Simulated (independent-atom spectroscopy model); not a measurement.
Peak areas are calculated for a homogeneous solid (computed cross sections, dipole angular factors, TPP-2M paths, tabulated binding energies of the elements, no chemical shifts). The TPP-2M gap parameter is set to 0, which shortens the paths if the solid is an insulator. At this photon energy non-dipole terms are ignored and TPP-2M is extrapolated. Listed are full shells bound by more than 14 eV, with kinetic energy above 150 eV and area above 1 % of the strongest (a doublet is listed only if both partners pass the cuts on binding and kinetic energy, and then whole if its stronger partner passes 1 %); Auger lines and the 2s levels of N, O and F are left out, and shallow levels are bands in real solids. Conditions: photon energy 9251.7 eV, 54.7° between source and analyser; density 6.635 g/cm³.

Q: Every element of the compound shows at least one peak. Which elements are present, and in what ratio?

```
binding energy (eV)  relative intensity
               52.7                 1.8
               91.3                 3.4
              149.7                 1.3
              706.8                 8.7
              719.9                 4.7
              844.6                22.2
             1839.0                17.5
             7112.0               100.0
```

In this model the signal per atom, relative to the largest, is 1.00 for the peak at 7112.0, 0.292 for the peak at 1839.0.

A: Fe₅Si₃. Assignments: 52.7 Fe 3p, 91.3 Fe 3s, 149.7 Si 2s, 706.8 Fe 2p3/2, 719.9 Fe 2p1/2, 844.6 Fe 2s, 1839.0 Si 1s, 7112.0 Fe 1s. Intensity over signal per atom gives Fe 100.0/1.00 ≈ 100, Si 17.5/0.292 ≈ 60, in the ratio 5 : 3.
